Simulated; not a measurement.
# How fast does H move in AlP?

Method: DFT PBEsol, scalar-relativistic, plane waves, PAW. (420 eV cutoff, 2×2×2 k-mesh, Gaussian smearing of 0.02 eV, no spin polarisation)

Host crystal, relaxed:

```cif
data_structure
_symmetry_space_group_name_H-M 'P 1'
_symmetry_Int_Tables_number 1
_cell_length_a 3.8617
_cell_length_b 3.8617
_cell_length_c 6.3396
_cell_angle_alpha 90.000
_cell_angle_beta 90.000
_cell_angle_gamma 120.000
_cell_volume 81.87
loop_
_atom_site_label
_atom_site_type_symbol
_atom_site_fract_x
_atom_site_fract_y
_atom_site_fract_z
_atom_site_occupancy
Al1 Al 0.33333 0.66667 0.00009 1
Al2 Al 0.66667 0.33333 0.50009 1
P1 P 0.33333 0.66667 0.37491 1
P2 P 0.66667 0.33333 0.87491 1
```

In a supercell of 32 host sites with charge -1, interstitial H hops to an equivalent place, moving 3.18 Å. Climbing-image nudged elastic band at fixed cell; the order of the saddle wasn't checked, and the small cell leaves errors of about a tenth of an eV. Zero-point motion and tunnelling, which matter for H, are left out.

```
image path (Å) E − E(0) (eV)
    0      0.00          0.000
    1      0.69          0.107
    2      1.37          0.725
    3      2.06          1.209
    4      2.73          0.850
    5      3.39          0.243
    6      4.06          0.000
```

**Question.** What are the barriers forward and back, and what attempt frequency does the shape suggest?

**Answer.** Forward 1.21 eV, back 1.21 eV, the ends being level. For a sinusoidal profile E_b sin²(πx/l), with the H atom alone moving, ν = (1/l)√(E_b/2m) = 2.4×10¹³ s⁻¹, within an order of magnitude of the customary 10¹³ s⁻¹; a true prefactor needs the vibrations at the minimum and at the saddle.

**Question.** With ν = 10¹³ s⁻¹, give the forward jump rate along this one path, the wait 1/k for that jump, the diffusivity D ≈ l²k and the distance √(Dt) covered in an hour at 300, 600 and 1000 K, taking the host as solid throughout.

**Answer.** k = ν exp(−E_b/k_BT):
| T (K) | k (1/s) | wait (s) | D (cm²/s) | √(Dt) in 1 h (nm) |
| --- | --- | --- | --- | --- |
| 300 | 4.8×10⁻⁸ | 2.1×10⁷ | 4.9×10⁻²³ | 4.2×10⁻³ |
| 600 | 696 | 1.4×10⁻³ | 7.0×10⁻¹³ | 503 |
| 1000 | 8.0×10⁶ | 1.2×10⁻⁷ | 8.1×10⁻⁹ | 5.4×10⁴ |

D = l²k holds for six equivalent jumps in three dimensions (z l²k/6) and is a scale otherwise. Long-range transport needs a connected net of such jumps, and traps slow it. D is that of an interstitial already there. An error of 0.1 eV in the barrier changes k by a factor of 48 at 300 K and 3.2 at 1000 K.

Cost: 1 run of about 43 core-minutes, on Arm Neoverse V1 (shared hosts).